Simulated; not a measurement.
**TiRh: all-electron results**

```
Ti Rh
1.0
     2.98800    0.00000    0.00000
     0.00000    2.98800    0.00000
     0.00000    0.00000    3.35000
Ti Rh
1 1
Direct
  0.50000 0.50000 0.50000
  0.00000 0.00000 0.00000
```

Atom numbers follow the list: Ti1, Rh2.

The cell is COD entry 1523124, as deposited and not checked against the literature; nothing was relaxed.

Spin polarisation is left out, and whether a magnetic state lies lower isn't shown here.

Methods: DFT, PBE, all-electron LAPW, scalar-relativistic; DFT, PBE, PAW with the program's default frozen-core files, scalar-relativistic.

For LAPW: a Γ-centred 11×11×10 k mesh, Fermi–Dirac smearing of 0.05 eV, basis error target 1 meV/atom, no spin polarisation. PAW takes a cutoff of 420 eV at this cell. The runs share mesh, smearing and spin set-up. Values come from LAPW unless marked.

```json
{
 "Pressure at this cell": "0.53 GPa",
 "Band gap": "none: with an odd electron count and no spin polarisation the bands can't all be full, a metal in this set-up (spin order or a larger cell could open a gap)",
 "Stress xx, yy, zz (compression positive)": "-0.32, -0.32, 2.22 GPa",
 "Density of states at the Fermi level (0.2 eV bin)": "2.64 states/eV per cell",
 "Löwdin charges (with 0.22 e of the cell spilling out of the atomic basis, so their sizes and signs hang on that basis)": "Ti1 0.37, Rh2 -0.15 e",
 "Bader charges (from the PAW run)": "Ti1 +1.33, Rh2 -1.33 e",
 "Volume per atom": "14.95 Å³"
}
```

Timing: of two timed runs behind this (inputs of 2 atoms), the shorter took 14 s of wall time and the longer 27 s, on one thread (processor not recorded). The program was a development build.
